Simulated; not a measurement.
The system is CaSb2.

```
Sb Ca
1.0
     4.69673    0.00000    0.00000
     0.00000    4.27080    0.00000
    -2.02930    0.00000    8.76930
Sb Ca
4 2
Direct
  0.95001 0.75000 0.38303
  0.04999 0.25000 0.61697
  0.19961 0.75000 0.98053
  0.80039 0.25000 0.01947
  0.59071 0.75000 0.71222
  0.40929 0.25000 0.28778
```

The cell is a database's computed one.

Base run:

- Program: an electronic-structure code
- Functional: r2SCAN
- Potentials or basis: built-in PAW
- Cutoff: 500 eV
- Density cutoff: 2000 eV
- k mesh: 5 × 5 × 3
- Occupations: fermi-dirac, width 0.05 eV
- Spin: spin-orbit coupling, no magnetisation

Its results: band gap on the k mesh none (metal or under the smearing width); pressure -0.2 GPa; largest force 0.069 eV/Å.

Task: The run is repeated on the same cell with these changes: functional from r2SCAN to PBEsol; cutoff from 500 eV to 420 eV; density cutoff from 2000 eV to 1680 eV. What comes out?

Result: Band gap on the k mesh none (metal or under the smearing width); pressure -1.9 GPa; largest force 0.114 eV/Å.

Caveats: the PAW data sets come from PBE, with cores solved anew for the run's functional, which leaves a small shift of forces and pressure.

Not every run made on this cell is shown here.

Wall times with 6 atoms in the input: r2SCAN band structure with spin-orbit coupling, 4 min on 2 threads of AMD EPYC 9R45 (Zen 5); PBEsol band structure with spin-orbit coupling, 7.2 min on 2 threads of AMD EPYC 7R43 (Zen 3). This isn't a like-for-like benchmark. The hosts were shared with other jobs. The program was a development build.
